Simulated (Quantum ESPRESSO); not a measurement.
**LuHCl in Quantum ESPRESSO: tuning ranks x threads**

Input of the first run (ranks x threads 16x1); the others differ in this setting and in those tied to it:

File pw.in:

```
&CONTROL
  calculation = 'scf'
  prefix = 'pwscf'
  outdir = './tmp'
  pseudo_dir = './pseudo'
  tprnfor = .true.
  tstress = .true.
  disk_io = 'nowf'
/
&SYSTEM
  ibrav = 0
  nat = 6
  ntyp = 3
  ecutwfc = 45
  ecutrho = 270
  nbnd = 44
  occupations = 'smearing'
  smearing = 'fd'
  degauss = 0.00999582
/
&ELECTRONS
  conv_thr = 1.2d-09
  electron_maxstep = 80
  mixing_beta = 0.5
/
ATOMIC_SPECIES
Lu   174.9668 Lu.LDA_PW-JTH.UPF
Cl    35.4500 Cl.LDA_PW-JTH.UPF
H      1.0080 H.LDA_PW-JTH.UPF
CELL_PARAMETERS angstrom
   1.8124050799    1.0463925608    9.1745708822
  -1.8124050799    1.0463925608    9.1745708822
   0.0000000000   -2.0927851215    9.1745708822
ATOMIC_POSITIONS crystal
Lu     0.8802284400    0.8802284400    0.8802284400
Lu     0.1197715600    0.1197715600    0.1197715600
Cl     0.3924975500    0.3924975500    0.3924975500
Cl     0.6075024500    0.6075024500    0.6075024500
H      0.8038147100    0.8038147100    0.8038147100
H      0.1961852900    0.1961852900    0.1961852900
K_POINTS automatic
9 9 9 0 0 0
```

Potentials or basis: JTH 2.0 LDA.

The run is started by

```sh
$ OMP_NUM_THREADS=1 mpirun -n 16 pw.x -nk 8 -in pw.in > pw.out
```

The cell comes from a database or a generator and needn't be the stable form of this composition.

Hardware: Arm Neoverse N1.

| ranks x threads | energy less the last converged row (meV/atom) | SCF cycles | wall time (s) |
| --- | --- | --- | --- |
| 16x1 | 0.00 | 11 | 210 |
| 8x2 | 0.00 | 11 | 350 |
| 4x4 | 0.00 | 11 | 590 |
| 2x8 | 0.00 | 11 | 1100 |
| 1x16 | timed out after 280 s | - | - |

Fastest here: 16x1 (210 s); slowest of those that converged: 2x8 (1100 s). These are single runs, one after another on one machine, so differences under about a fifth mean little.

 The run has no spin-orbit coupling, so splittings on Lu are missing.

Quantum ESPRESSO was version 7.5.
